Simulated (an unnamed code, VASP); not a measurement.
**One calculation of HfS2, two programs**

The input INCAR:

```
SYSTEM = HfS2
ALGO     = Normal         ! electronic algorithm
EDIFF    = 1E-6           ! SCF threshold, eV
ENCUT    = 520            ! plane-wave cutoff, eV
GGA      = PE             ! functional
ISIF     = 2              ! what is computed and relaxed
ISMEAR   = 0              ! smearing method
LASPH    = .True.         ! aspherical terms in the spheres
LCHARG   = .False.        ! write CHGCAR
LREAL    = .False.        ! projectors in reciprocal space
LWAVE    = .False.        ! write WAVECAR
NBANDS   = 18             ! bands
NELM     = 80             ! most SCF steps
PREC     = Accurate       ! precision mode
SIGMA    = 0.028999999999999998 ! smearing width, eV
```

KPOINTS

```
k-points
0
Gamma
  8 8 5
  0 0 0
```

The input POSCAR:

```
HfS2
1.0
    3.6396641800      0.0000000000      0.0000000000
   -1.8198320900      3.1520416411      0.0000000000
    0.0000000000      0.0000000000      6.0555624700
Hf S
1 2
Direct
    0.0000000000      0.0000000000      0.0000000000
    0.3333333333      0.6666666667      0.2360479500
    0.6666666667      0.3333333333      0.7639520500
```

The input input.yaml:

```yaml
crystal:
  lattice:
    - [3.63966418, 0.0, 0.0]
    - [-1.81983209, 3.1520416411, 0.0]
    - [0.0, 0.0, 6.05556247]
  atoms:
    - { symbol: Hf, position: [0.0, 0.0, 0.0] }
    - { symbol: S, position: [0.3333333333, 0.6666666667, 0.23604795] }
    - { symbol: S, position: [0.6666666667, 0.3333333333, 0.76395205] }
hamiltonian:
  xc: pbe
  pseudopotentials: { kind: paw }
kpoints:
  mp_grid: { grid: [8, 8, 5] }
scf:
  occupations: { method: gaussian, width: 0.029 }
output:
  forces: true
  stress: true
  eigenvalues: true
```

The cell is a database's computed one.

Alike in both runs: task single point; functional PBE; k mesh 8 × 8 × 5; occupations gaussian, width 0.029 eV; no spin polarisation.

|  | VASP | unnamed code |
| --- | --- | --- |
| version | VASP 6.6.1 | unnamed code |
| potentials or method | VASP PAW PBE potentials, release 64 (Hf_pv, S) | unnamed-code PAW |
| plane-wave cutoff (eV) | 520 | 420 |
| valence electrons in the cell | 22 | 38 |

The unnamed code gave:

| Quantity | Value |
| --- | --- |
| gap on the k mesh at the Fermi level (eV) | 1.20 |
| least direct gap on the mesh (eV) | 1.92 |
| pressure (GPa) | 1.9 |
| largest component of the traceless stress (GPa) | 0.56 |
| rms of the force components (eV/Å) | 0.102 |

Estimate VASP's values.

gap on the k mesh at the Fermi level (eV): 1.22; least direct gap on the mesh (eV): 1.93; pressure (GPa): 1.3; largest component of the traceless stress (GPa): 0.65; rms of the force components (eV/Å): 0.070.

Atom by atom the forces differ by 0.031 eV/Å (rms over components). The two sets of potentials don't hold the same shells in valence.

Caveats: spin-orbit coupling is left out, which moves the levels of the heavy elements; this functional lacks dispersion, which binds the layers, so the pressure and a relaxed spacing across them are unreliable; an odd mesh through Γ misses points on the zone boundary, where band edges often lie (VASP); odd divisions of the mesh miss points on the zone boundary, where band edges often lie, so the gap on the mesh can be too wide (unnamed code). A hybrid or GW would open this gap; PBE tends to underestimate it.

How long it took:

- unnamed code: 7 s of wall time on 2 threads of an Intel Xeon at 2.5 GHz (Skylake/Cascade Lake), started by `dft run input.yaml --threads 2 --pin off --max-ram 5632MiB --backend cpu --events-out ev --progress --plain --runs-dir out`.

Each run was timed once on a shared host, so it is rough. A time includes anything else that the run computed. The unnamed code was a development build.
